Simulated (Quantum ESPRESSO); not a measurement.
## Pa under changes of volume

One of the cells (25.441 Å³/atom); the others are scaled copies at fixed shape and fractional positions:

```
Pa
1.0
    -1.97550    1.97550    1.62972
     1.97550   -1.97550    1.62972
     1.97550    1.97550   -1.62972
Pa
1
Direct
  0.00000 0.00000 0.00000
```

```yaml
Program: Quantum ESPRESSO 7.5
Functional: PBE
Potentials_or_basis: unnamed-code NC SR PBE actinides with PseudoDojo
Cutoff: 1116 eV
Density_cutoff: 4463 eV
k_mesh: 11 × 11 × 11
Occupations: fermi-dirac, width 0.05 eV
Spin: no spin polarisation
```

| volume (Å³/atom) | energy over the lowest point (meV/atom) | pressure (GPa) |
| --- | --- | --- |
| 23.944 | 7.23 | 3.3 |
| 24.443 | ? | ? |
| 24.942 | 0.00 | -0.8 |
| 25.441 | 5.58 | -2.6 |
| 25.939 | 16.66 | -4.3 |
| 26.438 | 32.75 | -5.8 |

What does the run at 24.443 Å³/atom give?

Energy over the lowest point 0.39 meV/atom; pressure 1.2 GPa.

Worked out: A Birch-Murnaghan fit of order 3 (a polynomial in V^(-2/3)) to the other rows has its minimum at 24.72 Å³/atom with B0 = V·E''(V) = 99 GPa and B' = 3.2 at fixed shape and positions, which overstates the stiffness. It gives 0.36 meV/atom at 24.443 Å³/atom, against the run's 0.39, and -dE/dV = 1.1 GPa, against 1.2.

Energies are extrapolated to zero smearing.

Time and hardware: 6 timed runs behind this (PBE single point) needed 79 s to 1.7 min of wall time each (median 88 s), on one thread of AMD EPYC 7R43 (Zen 3). Launch command: `OMP_NUM_THREADS=1 pw.x -in pw.in > pw.out`. The hosts were shared, so the times are rough.
